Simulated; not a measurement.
Runs of the program on CaHBr. It takes space group P4/nmm (No. 129, tetragonal). Conventional cell: a = 3.858 Å, b = 3.858 Å, c = 7.911 Å, α = 90.00°, β = 90.00°, γ = 90.00°. Br (site symmetry 4mm) is surrounded by 4 Ca at 3.11 Å and 4 H at 3.25 Å. Around Ca (site symmetry 4mm) lie 4 H at 2.22 Å. Around H (site symmetry -4m2) lie 4 Ca at 2.22 Å.

```csv
task,level,cell,k mesh,cutoff (eV),smearing,points for each segment of the path,gap on the mesh (eV),pressure (GPa),relaxed volume (Å³/atom)
Born charges and dielectric tensor,PBE,as given,6 × 6 × 4,420,fixed,-,(b),-,-
band structure,r2SCAN,as given,7 × 7 × 4,500,fermi-dirac 0.05 eV,14,4.36,0.7,-
relaxation of cell and atoms,PBEsol,relaxed,7 × 7 × 4,420,fermi-dirac 0.05 eV,-,3.81,0.0,19.13
relaxation of cell and atoms,PBE,relaxed,7 × 7 × 4,420,fermi-dirac 0.05 eV,-,4.22,0.0,(c)
relaxation of cell and atoms,LDA,relaxed,7 × 7 × 4,420,fermi-dirac 0.05 eV,-,3.42,0.0,(a)
```

Alike in all rows: potentials or basis built-in PAW; no spin polarisation.

Question: Fill in the values left out.

Answer: (a) 17.68; (b) 3.70; (c) 22.21.

Caveats: the PAW data sets come from PBE, with cores solved anew for the run's functional, which leaves a small shift of forces and pressure (some runs); odd divisions of the mesh miss points on the zone boundary, where band edges often lie, so the gap on the mesh can be too wide (some runs); the plane-wave basis is chosen anew once the cell has moved, so the energies of steps on either side of that aren't comparable (some runs); the k mesh misses the band edges, so the gap on the mesh is wider than the one along the path (some runs); forces of over 1 eV/Å show positions far from the minimum, so gaps and moduli don't describe the material at rest (some runs).

A k mesh can miss the band edges, and the runs leave out spin-orbit coupling on Br.

Run times: 5 timed runs behind this (inputs of 6 atoms) took 52 s to 2.1 min of wall time each (median 62 s), on 2 threads of Intel Xeon at 2.5 GHz (Skylake/Cascade Lake). Of these: r2SCAN band structure, 52 s; PBEsol cell relaxation, 62 s; LDA cell relaxation, 62 s; PBE cell relaxation, 2.1 min. Launch command: `dft run input.yaml --threads 2 --pin off --max-ram 5632MiB --backend cpu --events-out ev --progress --plain --runs-dir out`. Each time covers all that its run computed. The hosts were shared, so the times are rough. The program was a development build.
